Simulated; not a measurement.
## InPd: the effect of functional

The system is InPd.

```
CELL_PARAMETERS angstrom
3.20509 0.00000 0.00000
0.00000 3.20509 0.00000
0.00000 0.00000 3.20509
ATOMIC_POSITIONS crystal
In 0.00000 0.00000 0.00000
Pd 0.50000 0.50000 0.50000
```

The cell comes from a database or a generator and needn't be the stable form of this composition.

The cell isn't the ideal one: volume scaled by 0.94.

Alike in all runs:

```yaml
Program: an electronic-structure code
Task: single point
Potentials_or_basis: all-electron LAPW, scalar-relativistic
Cutoff: 263 eV (chosen from the basis error)
Basis_error_allowed: 0.001 eV/atom
k_mesh: 8 × 8 × 8
Occupations: fermi-dirac, width 0.05 eV
Spin: no spin polarisation
```

```csv
functional,pressure (GPa)
LDA,1.4
PBEsol,?
r2SCAN,9.0
```

Problem. What does the run with functional PBEsol give?

Solution. Pressure 6.0 GPa.

Time and hardware: 3 timed runs behind this (inputs of 2 atoms) needed 19 to 26 s of wall time each, on one thread of Arm Neoverse N1. The hosts were shared, and the program was a development build.
